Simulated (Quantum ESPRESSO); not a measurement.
NiO2: single point with PBE+U

The system is NiO2.

```
Ni O
1.0
     2.43770   -1.40705    0.00000
     2.43770    1.40705    0.00000
    -1.60732    0.00000    4.52531
Ni O
1 2
Cartesian
  0.0000 0.0000 0.0000
  3.2268 0.0000 1.0453
  0.0413 0.0000 3.4800
```

```yaml
Program: Quantum ESPRESSO 7.5
Task: single point
Functional: PBE
Potentials_or_basis: PseudoDojo 0.4 SR PBEsol stringent
Cutoff: 1415 eV
Density_cutoff: 5660 eV
k_mesh: 8 × 8 × 4
Occupations: gaussian, width 0.05 eV
Spin: collinear spin, ferromagnetic start
Starting_moments: "[4.0, 0.0, 0.0] μB"
Hubbard_terms: Ni d U = 5 eV
Hubbard_projectors: ortho-atomic
Double: 5
Start_of_the_occupations: atomic
Moments_locked: none
Magnetic_state_asked_for: fm
Formal_shell_electrons: 1 d6
SCF_threshold: 1.2e-07 Ry
Most_SCF_iterations: 100
Mixing_ndim: 20
Mixing_beta: 0.7
```

```json
{
 "Pressure": "-8.7 GPa",
 "Largest force": "1.591 eV/Å",
 "Band gap on the k mesh": "0.61 eV, indirect (least direct gap 0.95 eV)",
 "Net moment": "0.00 μB per cell",
 "Absolute moment": "0.53 μB per cell",
 "Site moments": "Ni +0.25; O -0.12 μB",
 "Valence electrons inside the program's atomic spheres": "Ni 15.22; O 5.15"
}
```

Forces in eV/Å, atoms in the order of the input:
```
Ni   0.000  0.000  0.000
O    0.246  0.000 -1.572
O   -0.246  0.000  1.572
```

Stress tensor (GPa, compression positive):
```
 -7.53   0.00   2.59
  0.00  -5.64   0.00
  2.59   0.00 -12.91
```

Levels at points of the mesh, in eV from the valence-band top:
Spin up:
| k point | band 12 | band 13 | band 14 | band 15 | band 16 | band 17 | band 18 | band 19 |
| --- | --- | --- | --- | --- | --- | --- | --- | --- |
| (0.00, 0.00, 0.00) | -1.57 | -0.45 | -0.38 | -0.01 | 1.85 | 2.00 | 7.75 | 11.35 |
| (0.00, 0.00, -0.50) | -1.74 | -0.93 | -0.56 | -0.47 | 1.90 | 2.08 | 9.44 | 10.63 |
| (0.00, -0.50, 0.00) | -2.82 | -1.86 | -1.73 | -1.64 | 1.30 | 1.72 | 12.64 | 13.18 |
| (0.00, -0.50, -0.50) | -2.72 | -2.14 | -1.87 | -1.27 | 1.76 | 1.90 | 11.73 | 12.34 |
| (-0.50, -0.50, 0.00) | -2.67 | -2.10 | -1.89 | -1.23 | 1.71 | 2.01 | 11.66 | 12.35 |
| (-0.50, -0.50, -0.50) | -2.78 | -1.84 | -1.71 | -1.50 | 1.19 | 1.84 | 12.66 | 13.13 |
Spin down:
```tsv
k point	band 11	band 12	band 13	band 14	band 15	band 16	band 17	band 18	band 19	band 20
(0.00, 0.00, 0.00)	-2.94	-1.58	-0.66	-0.59	-0.30	2.24	2.36	7.68	11.32	15.74
(0.00, 0.00, -0.50)	-2.92	-1.99	-1.01	-0.76	-0.68	2.28	2.42	9.35	10.56	16.00
(0.00, -0.50, 0.00)	-2.85	-2.52	-1.94	-1.85	-1.73	1.76	2.15	12.58	13.15	15.39
(0.00, -0.50, -0.50)	-2.83	-2.38	-2.06	-1.94	-1.51	2.11	2.29	11.69	12.34	15.48
(-0.50, -0.50, 0.00)	-2.91	-2.28	-2.07	-1.90	-1.46	2.08	2.39	11.62	12.35	15.40
(-0.50, -0.50, -0.50)	-2.93	-2.43	-1.89	-1.73	-1.73	1.70	2.24	12.59	13.10	15.11
```

Eigenvalues of the final occupation matrices:
```tsv
site	spin	trace	eigenvalues
Ni 1 3d	1	4.24	0.63 0.64 0.99 0.99 0.99
Ni 1 3d	2	3.98	0.50 0.50 0.99 1.00 1.00
```

It took 3.1 min on 2 MPI ranks on Arm Neoverse V1, on a shared host, peak memory 0.5 GiB a rank.

Caveat: the potentials were made for another functional, which shifts forces and pressure; the moment fell far below its start of 4 μB, so a state of higher moment may lie lower in energy. The state reached can hang on the start; a lower one may exist.
